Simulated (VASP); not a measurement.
# LiHS (P1) in VASP: further runs

The runs below take LiHS through electric field gradients, with PBEsol.

Program: VASP 6.6.1. These are calculated values, not measurements. Logs are shortened: lines on timing, memory, paths and dates and some standing lists are left out, and cuts for length are marked.

### Step 1. Starting point

The typed cell holds 6 atoms: a = 6.157 Å, b = 3.936 Å, c = 3.936 Å, α = 91.07°, β = 90.00°, γ = 90.00°.

### Step 2. Electric field gradients, PBEsol

INCAR reads:

```
PREC     = Accurate       # precision mode
ENCUT    = 520            # plane-wave cutoff, eV
EDIFF    = 1E-8           # SCF threshold, eV
ISMEAR   = 0              # smearing method
SIGMA    = 0.01           # smearing width, eV
LREAL    = False          # projectors in reciprocal space
LASPH    = True           # aspherical terms in the spheres
NELM     = 100            # most SCF steps
ALGO     = Normal         # electronic algorithm
ISIF     = 2              # what is computed and relaxed
LWAVE    = False          # write WAVECAR
LCHARG   = False          # write CHGCAR
GGA      = PS             # functional
LEFG     = True         
NBANDS   = 19             # bands
```

KPOINTS reads:

```
Automatic mesh
0
Gamma
  2 3 3
```

POSCAR reads:

```
LiHS
1.0
    6.1568700000      0.0000000000      0.0000000000
    0.0000000000      2.8092000000      2.7573900000
    0.0000000000     -2.8092000000      2.7573900000
Li H S
2 2 2
Direct
    0.5053200000      0.4776700000      0.4394600000
    0.0106500000      0.5209500000      0.5180700000
    0.2422000000      0.1254400000      0.0001400000
    0.7350100000      0.9820600000      0.0773500000
    0.7594000000      0.0307100000      0.4779200000
    0.2486400000      0.4225600000      0.9538400000
```

Potentials or basis: VASP PAW PBE potentials, release 64 (Li_sv, H, S).

Launch:

```bash
> cat potpaw_PBE.64/Li_sv/POTCAR potpaw_PBE.64/H/POTCAR potpaw_PBE.64/S/POTCAR > POTCAR
> mpirun -np 1 vasp_std > vasp.out
```

OUTCAR:

```text
PREC = Accurate
   ENCUT = 520
   EDIFF = 1E-8
   ISMEAR = 0
   LREAL = False
   LASPH = True
   NELM = 100
   ISIF = 2
   GGA = PS

 ion  position               nearest neighbor table
   1  0.505  0.478  0.439-   5 2.36   6 2.49   6 2.58   5 2.68
   2  0.011  0.521  0.518-   6 2.29   5 2.48   5 2.54   6 2.68
   3  0.242  0.125  0.000-   6 1.19
   4  0.735  0.982  0.077-   5 1.59
   5  0.759  0.031  0.478-   4 1.59   1 2.36   2 2.48   2 2.54   1 2.68
   6  0.249  0.423  0.954-   3 1.19   2 2.29   1 2.49   1 2.58   2 2.68

  LATTYP: Found a base centered orthorhombic cell.
 ALAT       =     5.5147800000
 B/A-ratio  =     1.0187895075
 C/A-ratio  =     1.1164307552

  Lattice vectors:

 A1 = (   0.0000000000,   2.8092000000,   2.7573900000)
 A2 = (   0.0000000000,  -2.8092000000,   2.7573900000)
 A3 = (   6.1568700000,   0.0000000000,   0.0000000000)

Analysis of symmetry for initial positions (statically):
=====================================================================
 Subroutine PRICEL returns:
 Original cell was already a primitive cell.

 Routine SETGRP: Setting up the symmetry group for a
 base centered orthorhombic supercell.

 Subroutine GETGRP returns: Found  1 space group operations
 (whereof  1 operations were pure point group operations)
 out of a pool of  8 trial point group operations.

The static configuration has the point symmetry C_1 .

Analysis of symmetry for dynamics (positions and initial velocities):
=====================================================================
 Subroutine PRICEL returns:
 Original cell was already a primitive cell.

 Routine SETGRP: Setting up the symmetry group for a
 base centered orthorhombic supercell.

 Subroutine GETGRP returns: Found  1 space group operations
 (whereof  1 operations were pure point group operations)
 out of a pool of  8 trial point group operations.

The dynamic configuration has the point symmetry C_1 .

 Subroutine INISYM returns: Found  1 space group operations
 (whereof  1 operations are pure point group operations),
 and found     1 'primitive' translations

----------------------------------------------------------------------------------------

                                     Primitive cell

  volume of cell :      95.3830

  direct lattice vectors                    reciprocal lattice vectors
     6.156870000  0.000000000  0.000000000     0.162420191  0.000000000  0.000000000
     0.000000000  2.809200000  2.757390000     0.000000000  0.177986615  0.181330896
     0.000000000 -2.809200000  2.757390000     0.000000000 -0.177986615  0.181330896

  length of vectors
     6.156870000  3.936344021  3.936344021     0.162420191  0.254086854  0.254086854

  position of ions in fractional coordinates (direct lattice)
     0.505320000  0.477670000  0.439460000
     0.010650000  0.520950000  0.518070000
     0.242200000  0.125440000  0.000140000
     0.735010000  0.982060000  0.077350000
     0.759400000  0.030710000  0.477920000
     0.248640000  0.422560000  0.953840000

  ion indices of the primitive-cell ions
   primitive index   ion index
                 1           1
                 2           2
                 3           3
                 4           4
                 5           5
                 6           6

----------------------------------------------------------------------------------------

 KPOINTS: Automatic mesh

Automatic generation of k-mesh.
 Grid dimensions read from file:
[... 41 lines left out ...]
   PREC   = accura    normal or accurate (medium, high low for compatibility)
   ISTART =      0    job   : 0-new  1-cont  2-samecut
   ICHARG =      2    charge: 1-file 2-atom 10-const
   ISPIN  =      1    spin polarized calculation?
   LNONCOLLINEAR =      F non collinear calculations
   LSORBIT =      F    spin-orbit coupling
   LASPH  =      T    aspherical Exc in radial PAW
   ENCUT  =  520.0 eV  38.22 Ry    6.18 a.u.  11.45  7.32  7.32*2*pi/ulx,y,z
   NELM   =    100;   NELMIN=  2; NELMDL= -5     # of ELM steps
   EDIFF  = 0.1E-07   stopping-criterion for ELM
   LREAL  =      F    real-space projection
   EDIFFG = 0.1E-06   stopping-criterion for IOM
   NSW    =      0    number of steps for IOM
   IBRION =     -1    ionic relax: 0-MD 1-quasi-New 2-CG
   NFREE  =      0    steps in history (QN), initial steepest desc. (CG)
   ISIF   =      2    stress and relaxation
   ISYM   =      2    0-nonsym 1-usesym 2-fastsym
   POTIM  = 0.5000    time-step for ionic-motion
   TEBEG  =    0.0;   TEEND  =   0.0 temperature during run
   PSTRESS=    0.0 pullay stress
   NELECT =      20.0000    total number of electrons
   NUPDOWN=      -1.0000    fix difference up-down
   EMIN   =  10.00;   EMAX   =-10.00  energy-range for DOS
   EFERMI =   0.00;   METHOD = LEGACY
   ISMEAR =     0;   SIGMA  =   0.01  broadening in eV -4-tet -1-fermi 0-gaus
   EFERMI_NEDOS =   21; number of points for ismear=-14 and -15
   IALGO  =     38    algorithm
   IMIX   =      4    mixing-type and parameters
     AMIX     =   0.40;   BMIX     =  1.00
     AMIX_MAG =   1.60;   BMIX_MAG =  1.00
  volume/ion in A,a.u.               =      15.90       107.28
  Fermi-wavevector in a.u.,A,eV,Ry     =   0.972586  1.837920 12.870063  0.945923
  Thomas-Fermi vector in A             =   2.102896
   LORBIT       =      0    0 simple, 1 ext, 2 COOP (PROOUT), +10 PAW based schemes
   GGA     = PS    functional components
   LHFCALC =     F    Hartree Fock is set to
   AEXX    =    0.0000 exact exchange contribution
   IVDW    =     0    specifies the selected vdW correction
   LEPSILON=     F    determine dielectric tensor
   LRPA    =     F    only Hartree local field effects (RPA)
 non-spin polarized calculation
 Gauss-broadening in eV      SIGMA  =   0.01
  energy-cutoff  :      520.00
  volume of cell :       95.38
 maximum number of plane-waves:      2595
 NGX is ok and might be reduce to    48
   NGX = 23   NGY = 15   NGZ = 15

 number of electron      20.0000002 magnetization

 Free energy of the ion-electron system (eV)
  ---------------------------------------------------
  ext. energy  EPLUGINS =         0.00000000
  ---------------------------------------------------
  free energy    TOTEN  =       -22.81678420 eV

  energy without entropy =      -22.81678420  energy(sigma->0) =      -22.81678420

 E-fermi :   0.3692     XC(G=0):  -7.9036

 val. band max:        0.2763931991   @ k =   0.0000   0.0000   0.0000
 cond. band min:       2.3060331037   @ k =   0.0000   0.0000   0.0000
 fundamental gap:      2.0296399046
 Fermi energy:         0.3691574491

 k-point     1 :       0.0000    0.0000    0.0000
  band No.  band energies     occupation
      1     -43.5005      2.00000
      2     -43.3788      2.00000
      3     -12.3572      2.00000
      4     -11.2852      2.00000
      5      -3.5321      2.00000
      6      -2.3022      2.00000
[... 197 lines left out ...]
      6      -4.0685      2.00000
[... 11 lines left out ...]
     18       9.5144      0.00000
     19       9.9515      0.00000

------------------------ aborting loop because EDIFF is reached ----------------------------------------

  FORCE on cell =-STRESS in cart. coord.  units (eV):
  Direction    XX          YY          ZZ          XY          YZ          ZX
  --------------------------------------------------------------------------------------
  -------------------------------------------------------------------------------------
  Total       -0.1618246      2.7944840     -0.6193369     -0.0671800      5.6731473     -0.1579510
  in kB       -2.7182187     46.9398154    -10.4031935     -1.1284435     95.2936159     -2.6531518
  external PRESSURE =      11.2728011 kB  Pullay stress =       0.0000000 kB

 VOLUME and BASIS-vectors are now :
 -----------------------------------------------------------------------------
  energy-cutoff  :      520.00
  volume of cell :       95.38
      direct lattice vectors                 reciprocal lattice vectors
     6.156870000  0.000000000  0.000000000     0.162420191  0.000000000  0.000000000
     0.000000000  2.809200000  2.757390000     0.000000000  0.177986615  0.181330896
     0.000000000 -2.809200000  2.757390000     0.000000000 -0.177986615  0.181330896

 POSITION                                       TOTAL-FORCE (eV/Angst)
 -----------------------------------------------------------------------------------
      3.11119      0.10734      2.52889        -0.084925      0.042462      0.266836
      0.06557      0.00809      2.86498        -0.283999      0.356270     -0.324149
      1.49119      0.35199      0.34627        -0.253252     -4.977158     -3.749480
      4.52536      2.54151      2.92121         0.287902     -1.896744      2.309456
      4.67553     -1.25630      1.40249        -0.206119      1.629941     -2.649852
      1.53084     -1.49247      3.79527         0.540392      4.845230      4.147189
 -----------------------------------------------------------------------------------
    total drift:                               -0.000105     -0.000805      0.000235

  FREE ENERGIE OF THE ION-ELECTRON SYSTEM (eV)
  ---------------------------------------------------
  free  energy   TOTEN  =       -22.8167841998 eV

  energy  without entropy=      -22.8167841998  energy(sigma->0) =      -22.81678420

 Electric field gradients (V/A^2)
---------------------------------------------------------------------
 ion       V_xx      V_yy      V_zz      V_xy      V_xz      V_yz
---------------------------------------------------------------------
   1      -0.118    -0.106     0.224     0.308    -0.051     0.112
   2       0.034    -0.131     0.097     0.453    -0.097     0.028
   3     -24.201    23.487     0.714     1.880     1.500    34.060
   4      -2.885     0.692     2.194    -0.300     0.460    -3.895
   5    -114.152    18.666    95.486   -17.249    28.145  -154.137
   6     -58.350    52.649     5.701     6.986     0.792    68.638
---------------------------------------------------------------------

 Electric field gradients after diagonalization (V/A^2)
 (convention: |V_zz| > |V_xx| > |V_yy|)
----------------------------------------------------------------------
 ion       V_xx      V_yy      V_zz     asymmetry (V_yy - V_xx)/ V_zz
----------------------------------------------------------------------
   1       0.270     0.170    -0.440       0.226
   2       0.422     0.099    -0.520       0.620
   3     -24.309   -23.785    48.093       0.011
   4      -2.930    -2.515     5.445       0.076
   5    -118.221  -100.933   219.154       0.079
   6     -59.317   -42.634   101.951       0.164
----------------------------------------------------------------------

           NMR quadrupolar parameters

 Cq : quadrupolar parameter    Cq=e*Q*V_zz/h
 eta: asymmetry parameters     (V_yy - V_xx)/ V_zz
 Q  : nuclear electric quadrupole moment in mb (millibarn)
----------------------------------------------------------------------
 ion       Cq(MHz)       eta       Q (mb)
----------------------------------------------------------------------
   1      -0.001       0.226       1.000
   2      -0.001       0.620       1.000
   3       0.116       0.011       1.000
   4       0.013       0.076       1.000
   5       0.530       0.079       1.000
   6       0.247       0.164       1.000
----------------------------------------------------------------------
```

Wall time 10 s (1 thread of Intel Xeon 6975P-C (Granite Rapids), shared host); peak memory 0.19 GiB.

What came out:

```
Free energy            : -22.8168 eV
Largest force          : 6.401 eV/Å
Band gap on the k mesh : 2.03 eV, direct
```

Forces in eV/Å, atoms in the order of the input:
```
Li  -0.085  0.042  0.267
Li  -0.284  0.356 -0.324
H   -0.253 -4.977 -3.749
H    0.288 -1.897  2.309
S   -0.206  1.630 -2.650
S    0.540  4.845  4.147
```

Levels at points of the mesh, in eV from the valence-band top:
```tsv
k point	band 7	band 8	band 9	band 10	band 11	band 12	band 13	band 14
(0.00, 0.00, 0.00)	-2.09	-0.69	-0.66	0.00	2.03	4.01	4.93	5.43
(0.50, 0.00, 0.00)	-1.42	-1.31	-0.68	-0.63	2.30	4.43	5.28	5.49
```

Electric field gradients, principal values (V/Å²):
```
atom       Vxx       Vyy      Vzz
1 Li     0.170     0.270   -0.440
2 Li     0.099     0.422   -0.520
 3 H   -23.785   -24.309   48.093
 4 H    -2.515    -2.930    5.445
 5 S  -100.933  -118.221  219.154
 6 S   -42.634   -59.317  101.951
```

Caveat: the k mesh is coarse (spacing up to 0.53 Å⁻¹), so the values aren't converged; the cutoff is under 1.25 times the usual one of these potentials, so pressure, stress and relaxed cells hold a basis-set (Pulay) error; the PAW data sets were made with another functional, which shifts forces and pressure a little; an odd mesh through Γ misses points on the zone boundary, where band edges often lie.

[end of part 1 of 2]
